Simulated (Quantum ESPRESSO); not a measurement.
Crystal: AlAs.

```
As Al
1.0
     0.00000    2.83040    2.83040
     2.83040    0.00000    2.83040
     2.83040    2.83040    0.00000
As Al
1 1
Cartesian
  4.2456 4.2456 4.2456
  0.0000 0.0000 0.0000
```

Base run:

| Property | Result |
| --- | --- |
| Program | Quantum ESPRESSO 7.5 |
| Functional | LDA |
| Potentials or basis | SG15 PBE 1.2 |
| Cutoff | 1020 eV |
| Density cutoff | 4082 eV |
| k mesh | 8 × 8 × 8 |
| Occupations | fermi-dirac, width 0.05 eV |
| Spin | no spin polarisation |

Its results: band gap on the k mesh 1.24 eV, indirect (least direct gap 1.78 eV); pressure 0.1 GPa.

Q: After a change of settings the same cell gave: band gap on the k mesh 1.26 eV, indirect (least direct gap 1.91 eV); pressure 1.5 GPa. Which change was it?
A. functional from LDA to revPBE
B. functional from LDA to r2SCAN; k mesh from 8 × 8 × 8 to 6 × 6 × 6
C. functional from LDA to PBEsol
D. functional from LDA to RPBE

A: C.

PBEsol binds less tightly than LDA, so the same cell stands under more pressure.

Caveats: the potentials were made for another functional, which shifts forces and pressure.

Runs at the PBE level aren't shown here.

Run times: 9 timed runs behind this (inputs of 2 atoms) took 55 s to 7 min of wall time each (median 59 s), on one thread of Intel Xeon Platinum 8223CL (Skylake/Cascade Lake). Among them: PBEsol band structure, 55 s; SCAN band structure, 7 min. This isn't a like-for-like benchmark. The hosts were shared, so the times are rough.
